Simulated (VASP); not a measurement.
Input of a VASP 6.6.1 run:

Contents of INCAR:

```
SYSTEM = HgSe
  PREC = Accurate
  ENCUT = 500
  EDIFF = 1E-6
  ISMEAR = 0
  SIGMA = 0.02
  LREAL = .False.
  LASPH = .True.
  NELM = 80
  ALGO = Normal
  ISIF = 2
  LWAVE = .False.
  LCHARG = .False.
  GGA = PE
  NBANDS = 20
```

The input KPOINTS:

```
Automatic mesh
0
Gamma
  4 4 4
  0 0 0
```

File POSCAR:

```
HgSe
1.0
    0.0000000000      2.9046120000      2.9046120000
    2.9046120000      0.0000000000      2.9046120000
    2.9046120000      2.9046120000      0.0000000000
Hg Se
1 1
Direct
    0.0000000000      0.0000000000      0.0000000000
    0.5000000000      0.5000000000      0.5000000000
```

Potentials or basis: VASP PAW PBE potentials, release 64 (Hg_sv_GW, Se_GW).

Command:

```sh
$ cat potpaw_PBE.64/Hg_sv_GW/POTCAR potpaw_PBE.64/Se_GW/POTCAR > POTCAR
$ mpirun -np 1 vasp_std > vasp.out
```

Question: What does it give for the pressure?

Answer: -0.3 GPa.

Question: Predict the band gap on the k mesh.

Answer: None (metal or under the smearing width).

Caveat: the k mesh is coarse (spacing up to 0.47 Å⁻¹), so the values aren't converged. Spin-orbit coupling is left out, which matters for the levels of Hg.

Run time: the PBE single point behind this (2 atoms in its input) took 6.9 s on one MPI rank of Intel Xeon 6975P-C (Granite Rapids). The host was shared with other jobs, which can slow a run.
